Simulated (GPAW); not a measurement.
Input of a GPAW 26.7.0 run:

The input run.py:

```python
from ase import Atoms
from ase.calculators.mixing import SumCalculator
from ase.filters import FrechetCellFilter
from ase.io import write
from ase.optimize import BFGS
from dftd3.ase import DFTD3
from gpaw import GPAW, PW, setup_paths

setup_paths.insert(0, '.')

atoms = Atoms(['Br', 'Br', 'Mg'],
              cell=[[3.81, 0.0, 0.0],
                    [-1.905, 3.2995567884, 0.0],
                    [0.0, 0.0, 6.26]],
              scaled_positions=[[0.6666666667, 0.3333333333, 0.75],
                                [0.3333333333, 0.6666666667, 0.25],
                                [0.0, 0.0, 0.0]],
              pbc=True)

calc = GPAW(mode=PW(800),
            xc='PBEsol',
            kpts={'size': (6, 6, 3), 'gamma': True},
            occupations={'name': 'fermi-dirac', 'width': 0.05},
            nbands=22,
            convergence={'density': 1e-05, 'forces': 0.0001},
            maxiter=150,
            txt='gpaw.txt')
atoms.calc = SumCalculator([calc, DFTD3(method='pbesol', damping='d3bj')])
opt = BFGS(FrechetCellFilter(atoms), trajectory='relax.traj', logfile='-')
done = opt.run(fmax=0.02, steps=60)
calc.write('gs.gpw')
write('result.traj', atoms)
print('Converged:', done)
print('Cell:', atoms.cell.cellpar().round(4))
print('Volume:', round(atoms.get_volume(), 4))
print(atoms.get_scaled_positions().round(5))
```

Potentials or basis: PAW data sets generated in the run's folder for this functional, pw.

Command:

```console
$ gpaw-setup -f PBEsol Br Mg
$ OMP_NUM_THREADS=1 python run.py
```

**Question.** Estimate the dispersion energy per atom.

**Answer.** -0.238 eV.

**Question.** Estimate the relaxed volume.

**Answer.** 24.86 Å³/atom.

**Question.** Predict the space group after relaxing (to 0.05 Å).

**Answer.** P-3m1 (No. 164).

**Question.** Predict the relaxed cell.

**Answer.** a = 3.767 Å, b = 3.767 Å, c = 6.069 Å, α = 90.00°, β = 90.00°, γ = 120.00°.

Forces on the atoms (eV/Å):
```
Br   0.000  0.000 -0.015
Br   0.000  0.000  0.015
Mg   0.000  0.000  0.000
```

Caveat: the real-space grid changes only in steps as the cell moves.

The PBEsol+D3(BJ) cell relaxation behind this (3 atoms in its input) took 7.6 min of wall time on one thread of Intel Xeon at 2.5 GHz (Skylake/Cascade Lake). The host was shared, so the time is rough.
